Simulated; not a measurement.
# AgCl: smallest direct gap on path against volume per atom

All results are calculated. Periodic Kohn-Sham DFT of a crystal at fixed atoms; Kohn-Sham levels at symmetry points; band -1 is the highest filled and +1 the lowest empty one at that point, spin up along a +z start moment.

Cell of the first row (space group Cmcm, No. 63):
```
CELL_PARAMETERS angstrom
1.83270 -5.44320 0.00000
1.83270 5.44320 0.00000
0.00000 0.00000 3.84390
ATOMIC_POSITIONS crystal
Ag 0.39656 0.60344 0.75000
Ag 0.60344 0.39656 0.25000
Cl 0.86545 0.13455 0.25000
Cl 0.13455 0.86545 0.75000
```

Settings of every row: method all-electron LAPW; functional PBEsol; relativity scalar; k mesh 9x9x8; filling fermi-dirac; smearing width 0.03 eV; basis error target 1 meV/atom; nucleus gaussian.

Atom start moment: 0 on all atoms.

Limits: small gap, it may come from the mesh; semilocal functionals tend to give too small a gap; the cell comes from a prototype or a list of computed structures and needn't be the stable phase.

```csv
row,volume per atom (Å³),smallest direct gap on path (eV),band gap (eV)
1,19.173,1.956,0.327
2,19.581,1.904,0.324
3,19.989,1.857,0.323
4,20.193,1.835,0.323
5,20.397,1.815,0.31
6,20.601,1.795,0.325
7,20.805,1.776,0.327
8,21.213,?,?
9,21.621,1.709,0.338
```

Question: what smallest direct gap on path should row 8 give?

Worked fit of smallest direct gap on path. Take t = volume per atom − 20, in Å³. The shown rows have t = -0.827, -0.419, -0.011, 0.193, 0.397, 0.601, 0.805, 1.621. Least squares give smallest direct gap on path = 1.8563 − 0.10999 × t + 0.0119 × t² eV; a straight line predicts inner rows, each left out in turn, worse (root mean square 0.0054 against 0.00065 eV). The rows lie off it by 0.001, 0.000, -0.001, -0.001, 0.000, 0.001, 0.001, 0.000. The withheld row has t = 1.213, so the fit gives 1.8563 − 0.10999 × (1.213) + 0.0119 × (1.213)² = 1.740 eV.

The calculation gave 1.741 eV. The fit lies 0.001 eV (0.4 % of the column's range) below it, one unit of the last digit.

The other values of row 8: band gap 0.331 eV.

Time and hardware: 9 timed runs behind this (inputs of 4 atoms) needed 90 s to 1.9 min of wall time each (median 1.7 min), on one thread of Arm Neoverse V1 or Intel Xeon Platinum 8375C (Ice Lake). Launch command: `dft run input.yaml --threads 1 --pin off --max-ram 6144MiB --backend cpu --events-out ev --progress --plain --runs-dir out`. The hosts were shared with other jobs. The program was a development build.
